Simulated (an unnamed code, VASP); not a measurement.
# One calculation of GaAs, two programs

File INCAR:

```
SYSTEM = GaAs
PREC = Accurate ; ENCUT = 600
EDIFF = 1E-6 ; ISMEAR = -1
SIGMA = 0.05 ; LREAL = .False.
LASPH = .True. ; NELM = 60
ALGO = Normal ; ISIF = 3
LWAVE = .False. ; LCHARG = .False.
GGA = PS ; IBRION = 2
NSW = 60 ; EDIFFG = -0.01
```

File KPOINTS:

```
regular mesh
0
Gamma
  8 8 4
  0 0 0
```

Contents of POSCAR:

```
GaAs
1.0
    3.9935904432      0.0000000000      0.0000000000
   -1.9967952216      3.4585507761      0.0000000000
    0.0000000000      0.0000000000      6.5861091900
As Ga
2 2
Direct
    0.6666666667      0.3333333333      0.8740159000
    0.3333333333      0.6666666667      0.3740159000
    0.6666666667      0.3333333333      0.4999841000
    0.3333333333      0.6666666667      0.9999841000
```

input.yaml

```yaml
crystal:
  lattice:
    - [3.9935904432, 0.0, 0.0]
    - [-1.9967952216, 3.4585507761, 0.0]
    - [0.0, 0.0, 6.58610919]
  atoms:
    - { symbol: As, position: [0.6666666667, 0.3333333333, 0.8740159] }
    - { symbol: As, position: [0.3333333333, 0.6666666667, 0.3740159] }
    - { symbol: Ga, position: [0.6666666667, 0.3333333333, 0.4999841] }
    - { symbol: Ga, position: [0.3333333333, 0.6666666667, 0.9999841] }
hamiltonian:
  xc: pbesol
  pseudopotentials: { kind: paw }
kpoints:
  mp_grid: { grid: [8, 8, 4] }
scf:
  occupations: { method: fermi_dirac, width: 0.05 }
output:
  forces: true
  stress: true
relax:
  f_tol: 0.01
  max_steps: 40
  cell: { stress_tol: 0.05 }
```

Measurements of this composition are mostly on another form, of space group No. 216.

Alike in both runs: task relaxation of cell and atoms; functional PBEsol; k mesh 8 × 8 × 4; occupations fermi-dirac, width 0.05 eV; no spin polarisation.

```csv
,VASP,unnamed code
version,VASP 6.6.1,unnamed code
potentials or method,"VASP PAW PBE potentials, release 64 (As, Ga_d)",unnamed-code PAW
plane-wave cutoff (eV),600,420
valence electrons in the cell,36,56
```

The unnamed code gave:

| Property | Result |
| --- | --- |
| relaxed volume (Å³/atom) | 22.65 |
| relaxed cell length with the largest relative difference (Å) | 6.573 |

Q: Which values does VASP return?

A: Relaxed volume (Å³/atom): 22.67; relaxed cell length with the largest relative difference (Å): 6.576.

The two sets of potentials don't hold the same shells in valence.

Caveats: the PAW data sets were made with another functional, which shifts forces and pressure a little (VASP); the plane-wave basis is chosen anew once the cell has moved, so the energies of steps on either side of that aren't comparable (unnamed code); the PAW data sets come from PBE, with cores solved anew for the run's functional, which leaves a small shift of forces and pressure (unnamed code). A k mesh can miss the band edges. PBEsol gaps usually lie below the measured ones, often by a third to a half.

How long it took:

|  | VASP | unnamed code |
| --- | --- | --- |
| wall time | not given | 20 s |
| run on | 1 core | 2 threads |
| processor | AMD EPYC 9R45 (Zen 5) | Intel Xeon at 2.5 GHz (Skylake/Cascade Lake) |
| launch command | `mpirun -np 1 vasp_std > vasp.out` | `dft run input.yaml --threads 2 --pin off --max-ram 5632MiB --backend cpu --events-out ev --progress --plain --runs-dir out` |

Each run was timed once on a shared host, so it is rough. The unnamed code's time covers its whole relaxation, of 3 steps. The unnamed code was a development build.
